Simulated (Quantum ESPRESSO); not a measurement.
# HfGeTe (P4/nmm) in Quantum ESPRESSO: convergence with wavefunction cutoff

Aim: find how far wavefunction cutoff must go before the results for HfGeTe settle, at PBEsol. This setting moves, with any that are tied to it; all else stays.

Everything below comes from runs of Quantum ESPRESSO 7.5. Logs are shortened: lines on timing, memory, paths and dates and some standing lists are left out, and cuts for length are marked.

**1. Starting point**

It takes space group P4/nmm (No. 129, tetragonal). Conventional cell: a = 3.870 Å, b = 3.870 Å, c = 8.500 Å, α = 90.00°, β = 90.00°, γ = 90.00°. Hf (site symmetry 4mm) has 4 Ge at 2.82 Å and 5 Te at 2.98 to 3.22 Å as nearest neighbours. Around Te (site symmetry 4mm) lie 5 Hf at 2.98 to 3.22 Å and 4 Te at 3.41 Å. Ge (site symmetry -4m2) has 4 Ge at 2.74 Å and 4 Hf at 2.82 Å as nearest neighbours.

**2. With wavefunction cutoff 18 Ry**

pw.in reads:

```
&CONTROL
  calculation = 'scf'
  prefix = 'pwscf'
  outdir = './tmp'
  pseudo_dir = './pseudo'
  tprnfor = .true.
  tstress = .true.
  disk_io = 'nowf'
/
&SYSTEM
  ibrav = 0
  nat = 6
  ntyp = 3
  ecutwfc = 18
  ecutrho = 360
  nbnd = 43
  occupations = 'smearing'
  smearing = 'fd'
  degauss = 0.00999582
/
&ELECTRONS
  conv_thr = 1.2d-09
  electron_maxstep = 120
  mixing_beta = 0.5
/
ATOMIC_SPECIES
Hf   178.4900 hf_pbesol_v1.uspp.F.UPF
Te   127.6000 te_pbesol_v1.uspp.F.UPF
Ge    72.6300 ge_pbesol_v1.4.uspp.F.UPF
CELL_PARAMETERS angstrom
   3.8700000000    0.0000000000    0.0000000000
   0.0000000000    3.8700000000    0.0000000000
   0.0000000000    0.0000000000    8.5000000000
ATOMIC_POSITIONS crystal
Hf     0.5000000000    0.0000000000    0.7590000000
Hf     0.0000000000    0.5000000000    0.2410000000
Te     0.5000000000    0.0000000000    0.3800000000
Te     0.0000000000    0.5000000000    0.6200000000
Ge     0.5000000000    0.5000000000    0.0000000000
Ge     0.0000000000    0.0000000000    0.0000000000
K_POINTS automatic
7 7 3 0 0 0
```

Potentials or basis: GBRV 1.5 PBEsol.

Launch:

```sh
$ OMP_NUM_THREADS=1 pw.x -in pw.in > pw.out
```

pw.out:

```text
This program is part of the open-source Quantum ESPRESSO suite
     for quantum simulation of materials; please cite
         "P. Giannozzi et al., J. Phys.:Condens. Matter 21 395502 (2009);
         "P. Giannozzi et al., J. Phys.:Condens. Matter 29 465901 (2017);
         "P. Giannozzi et al., J. Chem. Phys. 152 154105 (2020);
     in publications or presentations arising from this work. More details at

     Message from routine setup:
     using ibrav=0 with symmetry is DISCOURAGED, use correct ibrav instead

     G-vector sticks info
     --------------------
     sticks:   dense  smooth     PW     G-vecs:    dense   smooth      PW
     Sum        1533     301     97                99053     8807    1625

     Using Slab Decomposition

     bravais-lattice index     =            0
     lattice parameter (alat)  =       7.3132  a.u.
     unit-cell volume          =     859.0876 (a.u.)^3
     number of atoms/cell      =            6
     number of atomic types    =            3
     number of electrons       =        64.00
     number of Kohn-Sham states=           43
     kinetic-energy cutoff     =      18.0000  Ry
     charge density cutoff     =     360.0000  Ry
     scf convergence threshold =      1.2E-09
     mixing beta               =       0.5000
     number of iterations used =            8  plain     mixing
     Exchange-correlation= SLA  PW   PSX  PSC
                           (   1   4  10   8   0   0   0)

     celldm(1)=   7.313240  celldm(2)=   0.000000  celldm(3)=   0.000000
     celldm(4)=   0.000000  celldm(5)=   0.000000  celldm(6)=   0.000000

     crystal axes: (cart. coord. in units of alat)
               a(1) = (   1.000000   0.000000   0.000000 )
               a(2) = (   0.000000   1.000000   0.000000 )
               a(3) = (   0.000000   0.000000   2.196382 )

     reciprocal axes: (cart. coord. in units 2 pi/alat)
               b(1) = (  1.000000  0.000000  0.000000 )
               b(2) = (  0.000000  1.000000  0.000000 )
               b(3) = (  0.000000  0.000000  0.455294 )

     PseudoPot. # 1 for Hf read from file:
     hf_pbesol_v1.uspp.F.UPF
     Pseudo is Ultrasoft + core correction, Zval = 12.0
     Generated by new atomic code, or converted to UPF format
     Using radial grid of  921 points,  8 beta functions with:
                l(1) =   0
                l(2) =   0
                l(3) =   0
                l(4) =   1
                l(5) =   1
                l(6) =   2
                l(7) =   2
                l(8) =   3
     Q(r) pseudized with  6 coefficients,  rinner =    1.200   1.200   1.200
                                                       1.200   1.200   1.200
                                                       1.200

     PseudoPot. # 2 for Te read from file:
     te_pbesol_v1.uspp.F.UPF
     Pseudo is Ultrasoft + core correction, Zval =  6.0
     Generated by new atomic code, or converted to UPF format
     Using radial grid of  891 points,  5 beta functions with:
                l(1) =   0
                l(2) =   0
                l(3) =   1
                l(4) =   1
                l(5) =   2
     Q(r) pseudized with  6 coefficients,  rinner =    1.800   1.800   1.800
                                                       1.800   1.800

     PseudoPot. # 3 for Ge read from file:
     ge_pbesol_v1.4.uspp.F.UPF
     Pseudo is Ultrasoft + core correction, Zval = 14.0
     Generated by new atomic code, or converted to UPF format
     Using radial grid of  873 points,  6 beta functions with:
                l(1) =   0
                l(2) =   0
                l(3) =   1
                l(4) =   1
                l(5) =   2
                l(6) =   2
     Q(r) pseudized with  8 coefficients,  rinner =    1.400   1.400   1.400
                                                       1.400   1.400

     atomic species   valence    mass     pseudopotential
     Hf               12.00   178.49000     Hf( 1.00)
     Te                6.00   127.60000     Te( 1.00)
     Ge               14.00    72.63000     Ge( 1.00)

     16 Sym. Ops., with inversion, found ( 8 have fractional translation)

   Cartesian axes

     site n.     atom                  positions (alat units)
         1        Hf     tau(   1) = (   0.5000000   0.0000000   1.6670543  )
         2        Hf     tau(   2) = (   0.0000000   0.5000000   0.5293282  )
         3        Te     tau(   3) = (   0.5000000   0.0000000   0.8346253  )
         4        Te     tau(   4) = (   0.0000000   0.5000000   1.3617571  )
         5        Ge     tau(   5) = (   0.5000000   0.5000000   0.0000000  )
         6        Ge     tau(   6) = (   0.0000000   0.0000000   0.0000000  )

     number of k points=    20  Fermi-Dirac smearing, width (Ry)=  0.0100
                       cart. coord. in units 2pi/alat
        k(    1) = (   0.0000000   0.0000000   0.0000000), wk =   0.0136054
        k(    2) = (   0.0000000   0.0000000   0.1517647), wk =   0.0272109
        k(    3) = (   0.0000000   0.1428571   0.0000000), wk =   0.0544218
        k(    4) = (   0.0000000   0.1428571   0.1517647), wk =   0.1088435
        k(    5) = (   0.0000000   0.2857143   0.0000000), wk =   0.0544218
        k(    6) = (   0.0000000   0.2857143   0.1517647), wk =   0.1088435
[... 12 lines left out ...]
        k(   19) = (   0.4285714   0.4285714   0.0000000), wk =   0.0544218
        k(   20) = (   0.4285714   0.4285714   0.1517647), wk =   0.1088435

     Dense  grid:    99053 G-vectors     FFT dimensions: (  48,  48, 100)

     Smooth grid:     8807 G-vectors     FFT dimensions: (  20,  20,  45)

     Check: negative core charge=   -0.000001

     Initial potential from superposition of free atoms

     starting charge      59.9980, renormalised to      64.0000

     negative rho (up, down):  2.309E-01 0.000E+00
     Starting wfcs are   52 randomized atomic wfcs

     Self-consistent Calculation

     iteration #  1     ecut=    18.00 Ry     beta= 0.50
     Davidson diagonalization with overlap
     ethr =  1.00E-02,  avg # of iterations =  4.4

     negative rho (up, down):  2.203E-01 0.000E+00

     total energy              =    -782.21356846 Ry
     estimated scf accuracy    <      22.06641114 Ry

     iteration #  2     ecut=    18.00 Ry     beta= 0.50
     Davidson diagonalization with overlap
     ethr =  1.00E-02,  avg # of iterations =  6.2
[... 87 lines left out ...]
     iteration # 12     ecut=    18.00 Ry     beta= 0.50
     Davidson diagonalization with overlap
     ethr =  3.56E-12,  avg # of iterations =  2.5

     negative rho (up, down):  2.220E-01 0.000E+00

     End of self-consistent calculation

          k = 0.0000 0.0000 0.0000 (  1065 PWs)   bands (ev):

   -50.5865 -50.5839 -18.9545 -18.9545 -18.9351 -18.9209 -18.9209 -18.9044
   -15.1733 -14.4018 -14.4018 -14.3741 -14.3122 -14.3122 -14.1069 -13.8556
   -13.6156 -13.0063  -1.2988   0.7919   0.9173   7.4935   7.6144   7.7127
     9.1780   9.1780   9.8336   9.8336  10.3634  11.4583  11.4583  11.9231
    12.4062  12.5963  13.9502  14.1276  14.2191  14.2191  15.4244  16.6573
    17.1428  17.2855  17.2855

          k = 0.0000 0.0000 0.1518 (  1082 PWs)   bands (ev):
[... 163 lines left out ...]
   -50.5846 -50.5845 -19.0366 -19.0278 -19.0257 -19.0216 -18.9346 -18.9270
   -15.0135 -15.0011 -14.8978 -14.8282 -14.5720 -14.5524 -14.5177 -14.5112
   -14.0225 -13.7555   0.8684   1.0304   3.7059   4.2408   6.3296   6.5530
     7.2307   7.3513   8.6509   9.0617   9.3659   9.5593  10.2499  10.4113
    13.8934  13.9608  14.7076  14.9488  15.0820  15.2593  16.4866  16.5433
    16.8066  17.1251  17.4030

     the Fermi energy is    12.4048 ev

!    total energy              =    -793.49458725 Ry
     estimated scf accuracy    <          1.5E-11 Ry
     smearing contrib. (-TS)   =      -0.00637911 Ry
     internal energy E=F+TS    =    -793.48820814 Ry

     The total energy is F=E-TS. E is the sum of the following terms:
     one-electron contribution =    -411.36409379 Ry
     hartree contribution      =     247.12292366 Ry
     xc contribution           =    -293.04828271 Ry
     ewald contribution        =    -336.19875530 Ry

     convergence has been achieved in  12 iterations

     negative rho (up, down):  2.220E-01 0.000E+00

     Forces acting on atoms (cartesian axes, Ry/au):

     atom    1 type  1   force =     0.00000000    0.00000000   -0.01800529
     atom    2 type  1   force =     0.00000000    0.00000000    0.01800529
     atom    3 type  2   force =     0.00000000    0.00000000   -0.00746095
     atom    4 type  2   force =     0.00000000    0.00000000    0.00746095
     atom    5 type  3   force =     0.00000000    0.00000000    0.00000000
     atom    6 type  3   force =     0.00000000    0.00000000    0.00000000

     Total force =     0.027563     Total SCF correction =     0.000014

     Computing stress (Cartesian axis) and pressure

     negative rho (up, down):  2.220E-01 0.000E+00
          total   stress  (Ry/bohr**3)                   (kbar)     P=    -2322.98
  -0.01583751   0.00000000   0.00000000        -2329.78        0.00        0.00
   0.00000000  -0.01583751   0.00000000            0.00    -2329.78        0.00
   0.00000000   0.00000000  -0.01569881            0.00        0.00    -2309.37

=------------------------------------------------------------------------------=
   JOB DONE.
=------------------------------------------------------------------------------=
```

Wall time 53 s (1 thread of Arm Neoverse V2, shared host); peak memory 0.68 GiB.

Results:

| Quantity | Value |
| --- | --- |
| Free energy | -10796.0438 eV |
| Pressure | -232.3 GPa |
| Largest force | 0.463 eV/Å |
| Band gap on the k mesh | none (metal or under the smearing width) |

**3. With wavefunction cutoff 22 Ry**

pw.in, as its differences from that of step 2:

```diff
@@ -13,3 +13,3 @@
   ntyp = 3
-  ecutwfc = 18
+  ecutwfc = 22
   ecutrho = 360
```

Potentials or basis: GBRV 1.5 PBEsol.

Launch:

```sh
$ OMP_NUM_THREADS=1 pw.x -in pw.in > pw.out
```

Run time: 63 s. Hardware: 1 thread of Arm Neoverse V2, shared host; peak memory 0.69 GiB.

What came out:

| Property | Result |
| --- | --- |
| Free energy | -10828.4262 eV |
| Pressure | -70.5 GPa |
| Largest force | 0.634 eV/Å |
| Band gap on the k mesh | none (metal or under the smearing width) |

**4. With wavefunction cutoff 27 Ry**

pw.in, as its differences from that of step 3:

```diff
@@ -13,3 +13,3 @@
   ntyp = 3
-  ecutwfc = 22
+  ecutwfc = 27
   ecutrho = 360
```

Launch:

```sh
$ OMP_NUM_THREADS=1 pw.x -in pw.in > pw.out
```

Wall time 76 s (1 thread of Arm Neoverse V2, shared host); peak memory 0.7 GiB.

What came out:

* Free energy: -10837.2252 eV
* Pressure: -16.4 GPa
* Largest force: 0.664 eV/Å
* Band gap on the k mesh: none (metal or under the smearing width)

**5. With wavefunction cutoff 31 Ry**

pw.in, as its differences from that of step 4:

```diff
@@ -13,3 +13,3 @@
   ntyp = 3
-  ecutwfc = 27
+  ecutwfc = 31
   ecutrho = 360
```

Launch:

```sh
$ OMP_NUM_THREADS=1 pw.x -in pw.in > pw.out
```

It took 82 s on 1 thread of Arm Neoverse V2, shared host; peak memory 0.7 GiB.

What came out:

- Free energy: -10838.5758 eV
- Pressure: -5.6 GPa
- Largest force: 0.666 eV/Å
- Band gap on the k mesh: none (metal or under the smearing width)

**6. With wavefunction cutoff 36 Ry**

pw.in, as its differences from that of step 5:

```diff
@@ -13,3 +13,3 @@
   ntyp = 3
-  ecutwfc = 31
+  ecutwfc = 36
   ecutrho = 360
```

Potentials or basis: GBRV 1.5 PBEsol.

Launch:

```sh
$ OMP_NUM_THREADS=1 pw.x -in pw.in > pw.out
```

It took 89 s on 1 thread of Arm Neoverse V2, shared host; peak memory 0.71 GiB.

The run converged. Its results:

```yaml
Free_energy: -10838.8873 eV
Pressure: -2.5 GPa
Largest_force: 0.666 eV/Å
Band_gap_on_the_k_mesh: none (metal or under the smearing width)
```

**7. With wavefunction cutoff 40 Ry**

pw.in, as its differences from that of step 6:

```diff
@@ -13,3 +13,3 @@
   ntyp = 3
-  ecutwfc = 36
+  ecutwfc = 40
   ecutrho = 360
```

Launch:

```sh
$ OMP_NUM_THREADS=1 pw.x -in pw.in > pw.out
```

It took 99 s on 1 thread of Arm Neoverse V2, shared host; peak memory 0.72 GiB.

It converged, with:

```yaml
Free_energy: -10838.9372 eV
Pressure: -2.1 GPa
Largest_force: 0.665 eV/Å
Band_gap_on_the_k_mesh: none (metal or under the smearing width)
```

**8. With wavefunction cutoff 45 Ry**

pw.in, as its differences from that of step 7:

```diff
@@ -13,3 +13,3 @@
   ntyp = 3
-  ecutwfc = 40
+  ecutwfc = 45
   ecutrho = 360
```

Launch:

```sh
$ OMP_NUM_THREADS=1 pw.x -in pw.in > pw.out
```

Wall time 1.7 min (1 thread of Arm Neoverse V2, shared host); peak memory 0.74 GiB.

Results (log left out):

```yaml
Free_energy: -10838.9680 eV
Pressure: -2.0 GPa
Largest_force: 0.665 eV/Å
Band_gap_on_the_k_mesh: none (metal or under the smearing width)
```

**9. With wavefunction cutoff 54 Ry**

pw.in, as its differences from that of step 8:

```diff
@@ -13,4 +13,4 @@
   ntyp = 3
-  ecutwfc = 45
-  ecutrho = 360
+  ecutwfc = 54
+  ecutrho = 432
   nbnd = 43
```

Potentials or basis: GBRV 1.5 PBEsol.

Launch:

```sh
$ OMP_NUM_THREADS=1 pw.x -in pw.in > pw.out
```

Wall time 2.4 min (1 thread of Arm Neoverse V2, shared host); peak memory 0.95 GiB.

It converged, with:

```
Free energy            : -10838.9848 eV
Pressure               : -1.9 GPa
Largest force          : 0.665 eV/Å
Band gap on the k mesh : none (metal or under the smearing width)
```

**10. With wavefunction cutoff 68 Ry**

pw.in, as its differences from that of step 9:

```diff
@@ -13,4 +13,4 @@
   ntyp = 3
-  ecutwfc = 54
-  ecutrho = 432
+  ecutwfc = 68
+  ecutrho = 544
   nbnd = 43
```

Launch:

```sh
$ OMP_NUM_THREADS=1 pw.x -in pw.in > pw.out
```

Run time: 3.5 min. Hardware: 1 thread of Arm Neoverse V2, shared host; peak memory 1.3 GiB.

It converged, with:

```yaml
Free_energy: -10838.9892 eV
Pressure: -1.9 GPa
Largest_force: 0.665 eV/Å
Band_gap_on_the_k_mesh: none (metal or under the smearing width)
```

**11. Result**

| wavefunction cutoff | energy less the tightest run, at zero smearing (meV/atom) | pressure (GPa) | largest force (eV/Å) | SCF cycles | CPU time (s) | peak memory (GiB) |
| --- | --- | --- | --- | --- | --- | --- |
| 18 Ry | 7157.52 | -232.30 | 0.463 | 12 | 53 | 0.68 |
| 22 Ry | 1760.50 | -70.51 | 0.634 | 12 | 63 | 0.69 |
| 27 Ry | 294.00 | -16.44 | 0.664 | 12 | 76 | 0.7 |
| 31 Ry | 68.91 | -5.57 | 0.666 | 12 | 82 | 0.7 |
| 36 Ry | 16.99 | -2.47 | 0.666 | 12 | 89 | 0.71 |
| 40 Ry | 8.66 | -2.11 | 0.665 | 12 | 99 | 0.72 |
| 45 Ry | 3.54 | -2.01 | 0.665 | 12 | 100 | 0.74 |
| 54 Ry | 0.74 | -1.86 | 0.665 | 12 | 150 | 0.95 |
| 68 Ry | 0.00 | -1.89 | 0.665 | 12 | 210 | 1.3 |

Against the tightest run, the energy stays within 1 meV/atom from 54 Ry on; the pressure stays within 0.1 GPa from 54 Ry on; the largest force stays within 0.005 eV/Å from 27 Ry on. The tightest run that finished is the yardstick and may itself not be fully converged.
